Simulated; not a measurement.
**SiRu under changes of volume**

One of the cells (12.399 Å³/atom); the others are scaled copies at fixed shape and fractional positions:

```xyz
2
Lattice="2.9161 0.0000 0.0000 0.0000 2.9161 0.0000 0.0000 0.0000 2.9161" Properties=species:S:1:pos:R:3 pbc="T T T"
Ru    0.0000    0.0000    0.0000
Si    1.4581    1.4581    1.4581
```

The cell comes from a database or a generator and needn't be the stable form of this composition.

- Program: an electronic-structure code
- Functional: r2SCAN
- Potentials or basis: all-electron LAPW, scalar-relativistic
- Cutoff: 250 eV (chosen from the basis error)
- Basis error allowed: 0.001 eV/atom
- k mesh: 9 × 9 × 9
- Occupations: fermi-dirac, width 0.05 eV
- Spin: no spin polarisation

| volume (Å³/atom) | energy over the lowest point (meV/atom) | pressure (GPa) |
| --- | --- | --- |
| 11.655 | ? | ? |
| 11.903 | 17.54 | 12.0 |
| 12.151 | 4.07 | 5.5 |
| 12.399 | 0.00 | -0.3 |
| 12.647 | 4.43 | -5.5 |
| 12.895 | 16.63 | -10.2 |
| 13.143 | 35.84 | -14.5 |

Question: What does the run at 11.655 Å³/atom give?

Answer: Energy over the lowest point 41.68 meV/atom; pressure 19.3 GPa.

Worked out: A Birch-Murnaghan fit of order 3 (a polynomial in V^(-2/3)) to the other rows has its minimum at 12.39 Å³/atom with B0 = V·E''(V) = 276 GPa and B' = 3.8. It gives 41.36 meV/atom at 11.655 Å³/atom, against the run's 41.68, and -dE/dV = 19.0 GPa, against 19.3.

Energies are extrapolated to zero smearing.

Time and hardware: 7 timed runs behind this (r2SCAN single point; inputs of 2 atoms) took 14 to 16 s of wall time each (median 15 s), on one thread of Arm Neoverse N1. Launch command: `dft run input.yaml --threads 1 --pin off --max-ram 3072MiB --backend cpu --events-out ev --progress --plain --runs-dir out`. The hosts were shared, and the program was a development build.
